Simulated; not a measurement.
The system is EuGe3Pt.

```
Pt Eu Ge
1.0
    -2.23165    2.23165    5.03125
     2.23165   -2.23165    5.03125
     2.23165    2.23165   -5.03125
Pt Eu Ge
1 1 3
Direct
  0.64751 0.64751 0.00000
  0.00000 0.00000 0.00000
  0.25688 0.75688 0.50000
  0.75688 0.25688 0.50000
  0.40450 0.40450 0.00000
```

Base run:

- Program: an electronic-structure code
- Functional: PBEsol
- Potentials or basis: built-in PAW
- Cutoff: 420 eV
- Density cutoff: 1680 eV
- k mesh: 6 × 6 × 6
- Occupations: fermi-dirac, width 0.05 eV
- Spin: non-collinear spin, ferromagnetic start, spin-orbit coupling
- Starting moments: [[0.0, 0.0, 0.0], [4.041, 4.041, 4.041], [0.0, 0.0, 0.0], [0.0, 0.0, 0.0], [0.0, 0.0, 0.0]] μB

Its results: band gap on the k mesh none (metal or under the smearing width); pressure -2.2 GPa; net moment 6.72 μB per cell; largest force 0.147 eV/Å.

After a change of settings the same cell gave: band gap on the k mesh none (metal or under the smearing width); pressure -4.8 GPa; net moment 6.71 μB per cell; largest force 0.192 eV/Å. Which change was it?
A. functional from PBEsol to r2SCAN; cutoff from 420 eV to 500 eV; density cutoff from 1680 eV to 2000 eV; moments at the start from [0.0, 0.0, 0.0, 4.04, 4.04, 4.04, 0.0, 0 to [0.0, 0.0, 0.0, 0.0, 0.0, 7.0, 0.0, 0.0,
B. k mesh from 6 × 6 × 6 to 8 × 8 × 8; moments at the start from [0.0, 0.0, 0.0, 4.04, 4.04, 4.04, 0.0, 0 to [0.0, 0.0, 0.0, 7.0, 0.0, 0.0, 0.0, 0.0,
C. functional from PBEsol to LDA

C.

LDA binds more tightly than PBEsol, so the same cell stands under less pressure.

Caveats: without U or exact exchange the f levels are misplaced, which can close gaps and shift moments and volumes; the PAW data sets come from PBE, with cores solved anew for the run's functional, which leaves a small shift of forces and pressure.

Not every run made on this cell is shown here.

Wall time of the runs with 5 atoms in the input, where recorded: r2SCAN band structure with spin-orbit coupling, 8.5 min on 2 threads of AMD EPYC 7R43 (Zen 3); PBEsol band structure with spin-orbit coupling, 12 min on 2 threads of Intel Xeon Platinum 8259CL (Skylake/Cascade Lake); LDA band structure with spin-orbit coupling, 15 min on 2 threads of Intel Xeon Platinum 8175M (Skylake/Cascade Lake). Each time covers all that its run computed. The hosts were shared with other jobs. The program was a development build.
